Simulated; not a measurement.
**BiO: equation of state with PBE**

Crystal: BiO.

```
CELL_PARAMETERS angstrom
1.99990 1.15464 3.12233
-1.99990 1.15464 3.12233
0.00000 -2.30928 3.12233
ATOMIC_POSITIONS crystal
Bi 0.00727 0.00727 0.00727
O 0.26773 0.26773 0.26773
```

The cell comes from a database or a generator and needn't be the stable form of this composition.

```yaml
Program: an electronic-structure code
Task: equation of state
Functional: PBE
Potentials_or_basis: built-in PAW
Cutoff: 420 eV
Density_cutoff: 1680 eV
k_mesh: 8 × 8 × 8
Occupations: fermi-dirac, width 0.05 eV
Spin: no spin polarisation
```

```
Equilibrium volume                        : 21.75 Å³/atom
Bulk modulus at fixed shape and positions : 78 GPa
Pressure derivative of the bulk modulus   : 4.4
```

Energy against volume, from the lowest point:
```tsv
volume (Å³/atom)	energy (meV/atom)
20.332	25.15
20.765	11.55
21.197	3.40
21.630	0.00
22.063	0.95
22.495	5.79
22.928	14.10
```

All runs of the series together: 18 s on 2 threads of Arm Neoverse V1, on a shared host.

Caveat: the cell was scaled at fixed shape and fractional positions, which overstates the stiffness of a crystal with free parameters, most of all of layers and chains.
